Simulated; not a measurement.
## Relaxing CaC₂

These are results of DFT PBE, scalar-relativistic, plane waves, PAW, not measurements. (420 eV cutoff, 8×8×4 k-mesh, Gaussian smearing of 0.02 eV, no spin polarisation)

What was changed: shear of c along a, cell held, atoms relaxed: +2.0 %.

Input:

```yaml
crystal:
  lattice:
    - [3.8895580494, 0.0, 0.0]
    - [0.0, 3.8895580494, 0.0]
    - [0.1278314357, 0.0, 6.3915717826]
  atoms:
    - { symbol: Ca, position: [0.0, 0.0, 0.0] }
    - { symbol: Ca, position: [0.5, 0.5, 0.5] }
    - { symbol: C, position: [0.5, 0.5, 0.0985939621] }
    - { symbol: C, position: [0.0, 0.0, 0.4014060379] }
    - { symbol: C, position: [0.0, 0.0, 0.5985939621] }
    - { symbol: C, position: [0.5, 0.5, 0.9014060379] }
basis:
  ecutwfc: 420
kpoints:
  mp_grid: { grid: [8, 8, 4] }
hamiltonian:
  xc: pbe
scf:
  occupations: { method: gaussian, width: 0.02 }
output:
  forces: true
  stress: true
  eigenvalues: true
relax:
  adjacent_minimum: "off"
  f_tol: 0.008
  max_steps: 40
```

F is the free energy.

Steps:

```json
{"step": "1", "F − F(1) (eV)": "0.0000", "largest force component (eV/Å)": "0.051"}
{"step": "2", "F − F(1) (eV)": "-0.0009", "largest force component (eV/Å)": "0.055"}
{"step": "3", "F − F(1) (eV)": "-0.0014", "largest force component (eV/Å)": "0.016"}
{"step": "4", "F − F(1) (eV)": "-0.0014", "largest force component (eV/Å)": "0.002"}
```

Relaxed structure:

```xyz
6
Lattice="3.8896 0.0000 0.0000 0.0000 3.8896 0.0000 0.1278 0.0000 6.3916" Properties=species:S:1:pos:R:3 pbc="T T T"
Ca    0.0000    0.0000    0.0000
Ca    2.0087    1.9448    3.1958
C     1.9705    1.9448    0.6297
C     0.0382    0.0000    2.5661
C     0.0897    0.0000    3.8254
C     2.0469    1.9448    5.7619
```

The structure is monoclinic, space group C2/m (No. 12). The conventional cell has a = 7.416 Å, b = 3.890 Å, c = 3.890 Å, α = 90.00°, β = 120.48°, γ = 90.00°. Around Ca (site symmetry 2/m) lie 10 C at 2.57 to 2.84 Å. Around C (site symmetry m) lie 1 C at 1.26 Å.

The run converged. The run took roughly 40 core-seconds.